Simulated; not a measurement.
Calculated ⁴¹K NMR of the central transition for K2SnCl6

Cell: a Materials Project structure (computed, not necessarily an observed phase), atoms as given.

Space group P2_1/c (No. 14); a = 7.1026, b = 7.1793, c = 12.2564 Å, β = 125.09°.

| site | Wyckoff | site symmetry | x | y | z |
| --- | --- | --- | --- | --- | --- |
| K | 4e | 1 | 0.7385 | 0.4522 | 0.7492 |
| Sn | 2a | -1 | 0.0000 | 0.5000 | 0.5000 |
| Cl7 | 4e | 1 | 0.7748 | 0.7233 | 0.9737 |
| Cl8 | 4e | 1 | 0.6924 | 0.2001 | 0.9687 |
| Cl13 | 4e | 1 | 0.8169 | 0.0036 | 0.7595 |

One atom of each set is listed.

All values are calculated (DFT, PBE, plane waves and PAW, scalar-relativistic, 420 eV cutoff, Γ-centred 5×4×3 k-points, Fermi–Dirac smearing 0.02 eV), not measured.

⁴¹K has I = 3/2 and Q = 73.40 mb (Pyykkö 2018); at 11.7 T its Larmor frequency is ν₀ = 12.8 MHz. Only the quadrupole interaction is simulated: positions count from each site's isotropic chemical shift, and shift anisotropy, dipolar and J coupling are left out.

**Question.** What does the ⁴¹K spectrum (static powder) show for each site?

**Answer.** 

```csv
site,first shell,C_Q (MHz),η,P_Q (MHz),δ_QIS (ppm),breadth (kHz)
K,8 Cl at 3.20–3.46 Å; also 1 Cl at 3.90 Å,0.996,0.73,1.08,-179,16.8
```

δ_QIS = −(ν_Q²/30ν₀²)[I(I+1) − 3/4](1 + η²/3) × 10⁶ ppm with ν_Q = 3|C_Q|/[2I(2I−1)]; it falls as 1/B₀² in ppm, and the breadth as 1/B₀ in kHz.

Cost: the run behind this (18 atoms in its input) needed 82 s (wall time) on one thread of Arm Neoverse V2. The command was `dft run input.yaml --threads 1 --pin off --max-ram 2560MiB --backend cpu --events-out ev --progress --plain --runs-dir out`. The host was shared, and the program was a development build.
